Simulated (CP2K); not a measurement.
Runs of CP2K 2026.2 on CdO (Monteponite). All rows change the cell; the cell of one of them follows. It takes space group R-3m (No. 166, trigonal). Conventional cell: a = 3.323 Å, b = 3.323 Å, c = 8.302 Å, α = 90.00°, β = 90.00°, γ = 120.00°. Cd (site symmetry -3m) is surrounded by 6 O at 2.37 Å. O (site symmetry -3m) has 6 Cd at 2.37 Å as nearest neighbours. 

```csv
cell,gap on the mesh (eV),pressure (GPa)
strain_c = 0.02,none,(a)
strain_c = -0.02,none,11.1
strain_c = -0.04,none,(b)
strain_c = 0,none,7.7
strain_c = 0.06,none,-0.7
strain_c = 0.04,none,1.8
```

Alike in all rows: task band structure; level PBE; potentials or basis POTENTIAL_UZH Cd GTH-PBE-q12, O GTH-PBE-q6; TZVP-MOLOPT-PBE-GTH basis; no spin polarisation; k mesh 10 × 10 × 10; smearing fermi-dirac 0.05 eV.

**Question.** Estimate the missing entries.

**Answer.** (a) 4.6; (b) 14.8.

Caveats: the basis of atomic orbitals isn't converged, which shifts pressures, moduli and gaps.

A k mesh can miss the band edges, and the runs leave out spin-orbit coupling on Cd.

A gap of «none» marks a metal or a gap under the smearing width.

Timing: 6 timed runs behind this (PBE band structure; inputs of 2 atoms) took 52 to 60 s of wall time each (median 57 s), on one thread of Arm Neoverse V1. Launch command: `OMP_NUM_THREADS=1 cp2k.psmp -i cdo_bands.inp -o cdo_bands.out`. The hosts were shared with other jobs.
